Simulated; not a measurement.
Al2Os:

```
CELL_PARAMETERS angstrom
-1.57766 1.57766 4.15127
1.57766 -1.57766 4.15127
1.57766 1.57766 -4.15127
ATOMIC_POSITIONS crystal
Os 0.00000 0.00000 0.00000
Al 0.66133 0.66133 0.00000
Al 0.33867 0.33867 0.00000
```

The cell comes from a database or a generator and needn't be the stable form of this composition.

| Quantity | Value |
| --- | --- |
| Program | unnamed code |
| Task | single point |
| Functional | PBE |
| Potentials or basis | built-in PAW |
| Cutoff | 420 eV (not typed: the program's choice for these potentials) |
| k mesh | 12 × 12 × 12 |
| Occupations | fermi-dirac, width 0.05 eV |
| Spin | no spin polarisation |

On this cell: pressure 4.5 GPa; largest force 0.108 eV/Å; band gap on the k mesh 0.37 eV, indirect (least direct gap 1.27 eV).

The same run follows on a disturbed copy (atoms moved at random, drawn with an rms of 0.05 Å):

```
Os Al
1.0
    -1.57766    1.57766    4.15127
     1.57766   -1.57766    4.15127
     1.57766    1.57766   -4.15127
Os Al
1 2
Direct
  0.99331 0.99481 0.00652
  0.65423 0.66117 0.99911
  0.33698 0.34193 0.00684
```

Problem. What does the disturbed cell give?

Solution. The energy moves by +5.5 meV/atom; pressure 4.8 GPa; largest force 0.553 eV/Å; band gap on the k mesh 0.36 eV, indirect (least direct gap 1.25 eV).

Forces on the atoms (eV/Å):
```
Os   0.021 -0.117  0.540
Al   0.046  0.143 -0.112
Al  -0.068 -0.026 -0.428
```

Stress tensor (GPa, compression positive):
```
 4.87  0.01  0.01
 0.01  4.86 -0.08
 0.01 -0.08  4.74
```

Caveats: spin-orbit coupling is left out, which moves the levels of the heavy elements.

A k mesh can miss the band edges.

Of two timed runs behind this (PBE single point; inputs of 3 atoms), the shorter took 3.2 s of wall time and the longer 39 s, on 2 threads of Intel Xeon at 2.7 GHz. Launch command: `dft run input.yaml --threads 2 --pin off --max-ram 5120MiB --backend cpu --events-out ev --progress --plain --runs-dir out`. The hosts were shared, and the program was a development build.
